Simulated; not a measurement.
The cell is the one relaxed in the Materials Project (mp-23157), not relaxed further here; entries there can be hypothetical.

Input and log of a run on Bi: DFT, r2SCAN, all-electron LAPW, scalar-relativistic.

```yaml
crystal:
  lattice:
    - [3.488598, -3.132578, 0.0]
    - [3.488598, 3.132578, 0.0]
    - [-1.260235, 0.0, 3.11355]
  atoms:
    - { symbol: Bi, position: [0.246939, 0.246939, 0.142618] }
    - { symbol: Bi, position: [0.753061, 0.753061, 0.857382] }
kpoints:
  mp_grid: { grid: [9, 9, 13] }
  band_path:
    path:
      - [0.0, 0.0, 0.0]
      - [-0.4846017247, 0.4846017247, 0.0]
      - [-0.5153982753, -0.4846017247, 0.0]
      - [-0.5, -0.5, 0.0]
      - [0.0, 0.0, 0.0]
      - [-0.5, -0.5, 0.5]
      - [-0.6982346966, -0.3017653034, 0.5]
      - [-0.3017653034, 0.3017653034, 0.5]
      - [0.0, 0.0, 0.5]
    npoints: 8
scf:
  occupations: { method: fermi_dirac, width: 0.05 }
hamiltonian:
  xc: r2scan
  pseudopotentials: { kind: all_electron, lapw: { basis_error: 0.00025 } }
output:
  forces: true
  stress: true
  eigenvalues: true
  populations: true
  dos: { projected: true, de: 0.2, e_range: [-14, 8] }
```

What the program printed:

```
Bi: projections on atomic orbitals take those of the free atom 1s2 2s2 2p6 3s2 3p6 3d10 4s2 4p6 4d10 4f14 5s2 5p6 5d10 6s2 6p3, of charge +0.00 (hamiltonian.pseudopotentials.projection_atoms)
LAPW: plane waves up to 7.611 Å⁻¹, error target 2.5e-4 eV per atom; small_component_spin mean_spin; Bi in spheres of 1.606 Å, 37 of its electrons in bands, Dirac shells []
Engine: dft
Pseudopotentials: kind: all_electron
Pseudopotential: Bi, LAPW, valence charge 37, Koelling and Harmon's equation, gaussian nucleus
Functional definition: r2SCAN
  parameter k0 = 0.174
  parameter k1 = 0.065
  parameter a1 = 4.9479
  exchange = r2scan_x(k0 = k0, k1 = k1, a1 = a1)
  correlation = r2scan_c
Crystal: 2 atoms, lattice volume = 68.052 Å³
Basis set: ecut = 220.70200502335865 eV, 505 PW (Γ), exchange–correlation at level 3
Bands: 45, of which v1, the nominal top of the filled ones, is band 37 counted from 1 (36 counted from 0)
Symmetry: 4 space group operations
Space group: C2/m (ITA 12), of the structure as read, at distance tolerance 4.1e-5 Å
k-points: 295 of 1053
Non-local potential: Bi, projectors of the file, none
Initial density: superposition of atomic densities (chi_scale 0.1, normalization cell)
Initial wavefunctions: plane waves of lowest kinetic energy (no species holds an atomic orbital)
Functional: x = r2scan, c = r2scan; τ floored in thin density (d = 2e-4 eV/Å³)
iter 1 solved again at ethr=3.64e-5 eV; its pass at ethr=1.00e-1 eV (dr2=2.69e-2 eV) is discarded
SCF iter   1: F=—  HF=-1171552.290832 eV  |F-HF|=—  |Δ(HF+E_count)|=         —  Δρ=6.78e-3  dr2=2.70e-2  dr2_τ=1.57e0  ethr=3.64e-5  ⟨swp⟩=3.1  Hψ=84062  notcnv=0
preconditioner: auto → LDOS  [metal: Δε(μ)=0.008 eV  Ē_g=24.044 eV  σ=0.050 eV  W_gap=0.04  n_scr=20 (ndim 8)  ℏωp=24.7 eV  f_vac=0.108  D(μ)=1.11/eV (n_scr^D=4)  β→1.0]
iter 2 solved again at ethr=2.02e-6 eV; its pass at ethr=3.64e-5 eV (dr2=1.49e-3 eV) is discarded
SCF iter   2: F=—  HF=-1171552.337395 eV  |F-HF|=—  |Δ(HF+E_count)|=   4.66e-2  Δρ=1.66e-3  dr2=1.49e-3  dr2_τ=1.47e-1  ethr=2.02e-6  ⟨swp⟩=2.0  Hψ=69424  notcnv=0
SCF iter   3: F=—  HF=-1171552.340341 eV  |F-HF|=—  |Δ(HF+E_count)|=   2.95e-3  Δρ=4.51e-4  dr2=1.06e-4  dr2_τ=1.40e-1  ethr=2.02e-6  ⟨swp⟩=3.0  Hψ=40775  notcnv=0
SCF iter   4: F=—  HF=-1171552.337943 eV  |F-HF|=—  |Δ(HF+E_count)|=   2.40e-3  Δρ=2.43e-4  dr2=2.60e-5  dr2_τ=2.22e-3  ethr=1.43e-7  ⟨swp⟩=3.0  Hψ=40348  notcnv=0
SCF iter   5: F=—  HF=-1171552.338047 eV  |F-HF|=—  |Δ(HF+E_count)|=         —  Δρ=5.17e-5  dr2=1.16e-6  dr2_τ=8.61e-6  ethr=3.51e-8  ⟨swp⟩=3.0  Hψ=40262  notcnv=0
the basis was enlarged: its passes take 790.2 KiB over the memory plan, 1 of 1 planned eigensolver slots
SCF iter   6: F=—  HF=-1171552.338053 eV  |F-HF|=—  |Δ(HF+E_count)|=   5.48e-6  Δρ=1.38e-5  dr2=1.16e-7  dr2_τ=1.80e-7  ethr=1.56e-9  ⟨swp⟩=3.0  Hψ=40264  notcnv=0
SCF iter   7: F=-1171552.338053 eV  HF=-1171552.338053 eV  |F-HF|=3.45e-8  |Δ(HF+E_count)|=   3.55e-7  Δρ=5.48e-6  dr2=4.24e-8  dr2_τ=3.69e-8  ethr=1.57e-10  ⟨swp⟩=3.0  Hψ=40262  notcnv=0
SCF 1 converged in 7 iterations: F = -1171552.338053 eV  dr2 = 4.24e-8
NSCF: frozen V_eff on 65 k-points
SCF converged after 7 iterations
Free energy (F): -1171552.338053 eV
Harris-Foulkes:  -1171552.338053 eV  (|F-HF|=3.45e-8)
Internal energy: -1171552.329324 eV  (E = F + TS)
E sigma→0 (E₀):  -1171552.333689 eV
Entropy (-TS):   -0.008729 eV (-4.365 meV/atom)
Fermi energy:    13.935486 eV
--- Per-component energies (eV) ---
  E_band       = -5447.854557
  E_kinetic    = 1356006.701907
  E_xc         = -21753.739044
  E_electrostatic = -2505805.292187  (all electrons and nuclei)
  E_smearing   = -0.008729  (= −TS)
  E_closure    = 0.000000  (closes the sum)
  Σ components = -1171552.338053   (vs F -1171552.338053, Δ=0.00e0)
  Basis errors (estimates in eV, not in F): energy 1.9e-4 per atom: plane waves 1.8e-4 (1.3e-4 summed), levels above the bands 6.1e-86, relativity 1.6e-6, radial functions 1.1e-5, core shells 1.2e-8; eigenvalues (radial functions only) 9.9e-7; not estimated: angular momenta, meshes, grids; target (lapw.basis_error) 2.5e-4; muffin-tin radii Bi 1.606 Å
--- Forces (eV/Å), atoms counted from 1 ---
  atom   1  Bi    -0.11859964    -0.00000000    -0.08858002
  atom   2  Bi     0.11859964     0.00000000     0.08858002
  max |Σ_I F_I| component: 0.00e0 eV/Å
--- Stress (GPa, compression-positive) ---
       -0.691330       0.000000       0.026263
        0.000000      -0.844448      -0.000000
        0.026263      -0.000000      -0.783555
  P = ⅓ Tr σ = -0.7731 GPa (-7.731 kbar)
--- Band table (eV; the first three rows and the last of 295) ---
  k-point 0: bands = ["-142.2647", "-142.2646", "-136.0760", "-136.0760", "-136.0759", "-136.0759", "-136.0716", "-136.0716", "-136.0715", "-136.0715", "-136.0688", "-136.0688", "-136.0666", "-136.0666", "-136.0661", "-136.0661", "-79.8602", "-79.8601", "-79.8553", "-79.8526", "-79.8399", "-79.8372", "-9.7828", "-9.7530", "-9.7062", "-9.6756", "-9.5869", "-9.5637", "-9.5454", "-9.5353", "-9.4971", "-9.3999", "0.2867", "4.5087", "10.6778", "10.9664", "17.1012", "17.1467", "17.8695", "18.2656", "18.4086", "21.4777", "22.6561", "23.1875", "23.7796"]
  k-point 1: bands = ["-142.2647", "-142.2646", "-136.0760", "-136.0760", "-136.0759", "-136.0759", "-136.0716", "-136.0716", "-136.0715", "-136.0715", "-136.0688", "-136.0688", "-136.0666", "-136.0666", "-136.0661", "-136.0661", "-79.8603", "-79.8602", "-79.8553", "-79.8526", "-79.8398", "-79.8372", "-9.7797", "-9.7412", "-9.6919", "-9.6735", "-9.5906", "-9.5678", "-9.5503", "-9.5394", "-9.4982", "-9.4022", "0.3745", "4.5334", "10.7356", "11.1027", "16.7184", "17.2007", "17.3190", "17.8901", "17.9121", "21.8139", "22.8271", "23.4511", "23.8792"]
  k-point 2: bands = ["-142.2647", "-142.2646", "-136.0760", "-136.0760", "-136.0759", "-136.0759", "-136.0716", "-136.0716", "-136.0715", "-136.0715", "-136.0688", "-136.0688", "-136.0666", "-136.0666", "-136.0661", "-136.0661", "-79.8606", "-79.8605", "-79.8553", "-79.8526", "-79.8397", "-79.8373", "-9.7712", "-9.7080", "-9.6674", "-9.6533", "-9.6009", "-9.5791", "-9.5638", "-9.5497", "-9.5011", "-9.4088", "0.6349", "4.6055", "10.9058", "11.4923", "15.0029", "16.3637", "16.9585", "17.4167", "17.9667", "22.2069", "22.3278", "22.9654", "23.5639"]
  k-point 294: bands = ["-142.2647", "-142.2647", "-136.0760", "-136.0760", "-136.0759", "-136.0759", "-136.0716", "-136.0716", "-136.0715", "-136.0715", "-136.0688", "-136.0688", "-136.0666", "-136.0666", "-136.0661", "-136.0661", "-79.8623", "-79.8621", "-79.8552", "-79.8525", "-79.8393", "-79.8375", "-9.6999", "-9.6600", "-9.6494", "-9.6282", "-9.6198", "-9.5847", "-9.5538", "-9.5360", "-9.4604", "-9.4515", "3.4035", "4.2196", "9.9028", "10.9312", "11.7872", "13.2999", "15.5982", "15.9487", "20.4881", "22.3570", "22.4902", "24.1653", "25.2455"]
--- Löwdin populations: 2 sites ---
  site symbol       q [e]
     0     Bi     82.9728
     1     Bi     82.9728
  spilling = 0.000328 (of n_electrons = 166.000000)
```

Timing: the run behind this (2 atoms in its input) needed 2.9 min (wall time) on one thread (processor not recorded). The program was a development build.
